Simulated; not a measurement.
# CrF3 (database structure): how the settings move a single-point run, part 3 of 3

Question: which choices in the input matter for CrF3 (database structure)?

Reference level DFT r2SCAN+U, plane waves, PAW, scalar-relativistic, collinear spin.

## 4. Changed: symmetry.detect false

The input, input.yaml:

```yaml
crystal:
  lattice:
    - [2.51769334, 1.4535901, 4.44809153]
    - [-2.51769334, 1.4535901, 4.44809153]
    - [0.0, -2.90718019, 4.44809153]
  atoms:
    - { symbol: Cr, position: [0.0, 0.0, 0.0], spin: 2.5 }
    - { symbol: Cr, position: [0.5, 0.5, 0.5], spin: 2.5 }
    - { symbol: F, position: [0.8653, 0.6347, 0.25] }
    - { symbol: F, position: [0.25, 0.8653, 0.6347] }
    - { symbol: F, position: [0.6347, 0.25, 0.8653] }
    - { symbol: F, position: [0.1347, 0.3653, 0.75] }
    - { symbol: F, position: [0.75, 0.1347, 0.3653] }
    - { symbol: F, position: [0.3653, 0.75, 0.1347] }
  symmetry: { detect: false }
kpoints:
  mp_grid: { grid: [4, 4, 4], shift: [0, 0, 0] }
magnetization:
  spin_polarized: true
scf:
  occupations: { method: fermi_dirac, width: 0.0394 }
hamiltonian:
  pseudopotentials: { kind: paw }
  xc: r2scan
  hubbard:
    projectors: all-electron-ortho-atomic
    sites: [{ species: Cr, l: d, u_eff: 6.78 }]
basis:
  ecutwfc: 500
output:
  forces: true
  stress: true
  eigenvalues: true
```

The run is started by

```console
$ dft run input.yaml --threads 1 --pin off --max-ram 2560MiB --backend cpu --events-out ev --progress --plain --runs-dir out
```

The log of the run, shortened:

```text
Warning: RAYON_NUM_THREADS=1 ignored (pool sized by the plan → 1); use --threads N
Cr: projections on atomic orbitals take those of the free atom [Ne] 3s2 3p6 3d5 4s1, of charge +0.00 (hamiltonian.pseudopotentials.projection_atoms); the dataset's partial waves leave at most 7.0e-7 of an orbital's norm unspanned inside its sphere
[...]
  atom   5  F     -0.07632794    -0.13221550     0.00000301
  atom   6  F     -0.15268049     0.00000003    -0.00000004
  atom   7  F      0.07632794    -0.13221551     0.00000296
  atom   8  F      0.07632791     0.13221545    -0.00000299
[...]
--- Stress (GPa, compression-positive) ---
        1.599021       0.000000       0.000000
        0.000000       1.599292       0.000166
        0.000000       0.000191       1.481181
  P = ⅓ Tr σ = 1.5598 GPa (15.598 kbar)
--- Band table (eV; the first three rows and the last of 72) ---
[...]
Occupation matrices written to <dir>
```

Wall time 2.7 min (1 thread of Intel Xeon 6975P-C (Granite Rapids), shared host); peak memory 1.4 GiB.

With the changed use of symmetry the energy agrees within 0.5 meV/atom. Cost: 2.7 min against 88 s.

## 5. Variant: occupations.method gaussian, occupations.width 0.3

The input, input.yaml:

```yaml
crystal:
  lattice:
    - [2.51769334, 1.4535901, 4.44809153]
    - [-2.51769334, 1.4535901, 4.44809153]
    - [0.0, -2.90718019, 4.44809153]
  atoms:
    - { symbol: Cr, position: [0.0, 0.0, 0.0], spin: 2.5 }
    - { symbol: Cr, position: [0.5, 0.5, 0.5], spin: 2.5 }
    - { symbol: F, position: [0.8653, 0.6347, 0.25] }
    - { symbol: F, position: [0.25, 0.8653, 0.6347] }
    - { symbol: F, position: [0.6347, 0.25, 0.8653] }
    - { symbol: F, position: [0.1347, 0.3653, 0.75] }
    - { symbol: F, position: [0.75, 0.1347, 0.3653] }
    - { symbol: F, position: [0.3653, 0.75, 0.1347] }
kpoints:
  mp_grid: { grid: [4, 4, 4], shift: [0, 0, 0] }
magnetization:
  spin_polarized: true
scf:
  occupations: { method: gaussian, width: 0.3 }
hamiltonian:
  pseudopotentials: { kind: paw }
  xc: r2scan
  hubbard:
    projectors: all-electron-ortho-atomic
    sites: [{ species: Cr, l: d, u_eff: 6.78 }]
basis:
  ecutwfc: 500
output:
  forces: true
  stress: true
  eigenvalues: true
```

The run is started by

```console
$ dft run input.yaml --threads 1 --pin off --max-ram 2560MiB --backend cpu --events-out ev --progress --plain --runs-dir out
```

The log of the run, shortened:

```text
Warning: crystal.lattice misses the space group found at crystal.symmetry.tolerance 1.0e-5 in a digit that the deck types, which is why this is a warning: making the lattice exact moves one of its numbers by a whole unit of that number's last typed decimal, or more. The operation that it [...]
Warning: RAYON_NUM_THREADS=1 ignored (pool sized by the plan → 1); use --threads N
[...]
  atom   3  F      0.15267228    -0.00000000    -0.00000000
  atom   4  F     -0.07633614     0.13221807    -0.00000000
  atom   5  F     -0.07633614    -0.13221807     0.00000000
  atom   6  F     -0.15267228     0.00000000    -0.00000000
  atom   7  F      0.07633614    -0.13221807     0.00000000
  atom   8  F      0.07633614     0.13221807    -0.00000000
[...]
--- Stress (GPa, compression-positive) ---
        1.599102      -0.000000      -0.000000
        0.000000       1.599102      -0.000000
       -0.000000      -0.000000       1.481166
  P = ⅓ Tr σ = 1.5598 GPa (15.598 kbar)
--- Band table (eV; the first three rows and the last of 26) ---
[...]
Occupation matrices written to <dir>
```

Run time: 84 s. Hardware: 1 thread of Intel Xeon 6975P-C (Granite Rapids), shared host; peak memory 1.2 GiB.

The changed input (smearing) leaves the energy the same to the digits printed.

## 6. Variant: lower_state_search off, ecutrho_ratio 9

The input, input.yaml:

```yaml
crystal:
  lattice:
    - [2.51769334, 1.4535901, 4.44809153]
    - [-2.51769334, 1.4535901, 4.44809153]
    - [0.0, -2.90718019, 4.44809153]
  atoms:
    - { symbol: Cr, position: [0.0, 0.0, 0.0], spin: 2.5 }
    - { symbol: Cr, position: [0.5, 0.5, 0.5], spin: 2.5 }
    - { symbol: F, position: [0.8653, 0.6347, 0.25] }
    - { symbol: F, position: [0.25, 0.8653, 0.6347] }
    - { symbol: F, position: [0.6347, 0.25, 0.8653] }
    - { symbol: F, position: [0.1347, 0.3653, 0.75] }
    - { symbol: F, position: [0.75, 0.1347, 0.3653] }
    - { symbol: F, position: [0.3653, 0.75, 0.1347] }
kpoints:
  mp_grid: { grid: [4, 4, 4], shift: [0, 0, 0] }
magnetization:
  spin_polarized: true
scf:
  occupations: { method: fermi_dirac, width: 0.0394 }
  lower_state_search: "off"
hamiltonian:
  pseudopotentials: { kind: paw }
  xc: r2scan
  hubbard:
    projectors: all-electron-ortho-atomic
    sites: [{ species: Cr, l: d, u_eff: 6.78 }]
basis:
  ecutwfc: 500
  ecutrho_ratio: 9
output:
  forces: true
  stress: true
  eigenvalues: true
```

The run is started by

```console
$ dft run input.yaml --threads 1 --pin off --max-ram 2560MiB --backend cpu --events-out ev --progress --plain --runs-dir out
```

The log of the run, shortened:

```text
Warning: crystal.lattice misses the space group found at crystal.symmetry.tolerance 1.0e-5 in a digit that the deck types, which is why this is a warning: making the lattice exact moves one of its numbers by a whole unit of that number's last typed decimal, or more. The operation that it [...]
Warning: RAYON_NUM_THREADS=1 ignored (pool sized by the plan → 1); use --threads N
[...]
  atom   3  F      0.15266967     0.00000000     0.00000000
  atom   4  F     -0.07633483     0.13221581    -0.00000000
  atom   5  F     -0.07633483    -0.13221581     0.00000000
  atom   6  F     -0.15266967    -0.00000000    -0.00000000
  atom   7  F      0.07633483    -0.13221581     0.00000000
  atom   8  F      0.07633483     0.13221581    -0.00000000
[...]
--- Stress (GPa, compression-positive) ---
        1.599169      -0.000000      -0.000000
       -0.000000       1.599169      -0.000000
        0.000000      -0.000000       1.481179
  P = ⅓ Tr σ = 1.5598 GPa (15.598 kbar)
--- Band table (eV; the first three rows and the last of 26) ---
[...]
Occupation matrices written to <dir>
```

It took 35 s on 1 thread of Intel Xeon 6975P-C (Granite Rapids), shared host; peak memory 1.6 GiB.

Changing the search for lower states and numerical grids hardly moves the energy: 0.0 meV/atom. Cost: 35 s against 88 s.

## 7. Side by side

The summary covers parts 1 to 3.

```csv
run,ending,energy change,pressure (GPa),gap (eV),abs. moment (μB),force (eV/Å),cycles,time
reference,converged,0,1.6,4.90,6.21,0.15,22,88 s
"1: mp_grid.shift [0.5, 0.5, 0.5], mixing.algorithm broyden, mixing.beta 0.9, xc pbesol",converged,not comparable,0.8,3.66,6.34,0.12,18,49 s
2: symmetry.detect false,converged,0.0 meV/atom,1.6,4.90,6.21,0.15,22,2.7 min
"3: occupations.method gaussian, occupations.width 0.3",converged,0.0 meV/atom (σ→0),1.6,4.90,6.21,0.15,22,84 s
"4: lower_state_search off, ecutrho_ratio 9",converged,0.0 meV/atom,1.6,4.90,6.21,0.15,22,35 s
```

Times don't compare one to one where runs were asked for different outputs or read a saved state (see the inputs); cycles may leave out searches for a lower state.

Residual by cycle in the longest SCF loop of each run; runs are numbered as in the table. The quantity is the density residual dr2, in eV.

```csv
cycle,reference,run 1,run 2,run 3,run 4
1,18,32,18,18.2,18
3,0.429,6.01,0.429,0.433,0.429
5,0.113,0.0364,0.113,0.11,0.113
7,0.0316,0.0026,0.0316,0.0323,0.0314
9,0.00442,2.4e-5,0.00441,0.00325,0.00447
11,0.00367,5.0e-6,0.00367,0.0035,0.00368
12,0.00107,3.0e-6,0.00107,0.00108,0.00107
14,5.4e-5,3.7e-7,5.4e-5,5.3e-5,5.4e-5
16,1.3e-5,6.4e-8,1.3e-5,1.4e-5,1.4e-5
18,6.4e-6,1.1e-8,6.4e-6,2.9e-6,6.4e-6
20,4.6e-7,-,4.6e-7,4.1e-7,4.6e-7
22,1.6e-8,-,1.6e-8,1.5e-8,1.7e-8
```

What this shows: Of the converged runs whose energies compare with the reference's, none moves it noticeably.

Caveats on the reference run: its magnetic state comes from one start and may not be the lowest.
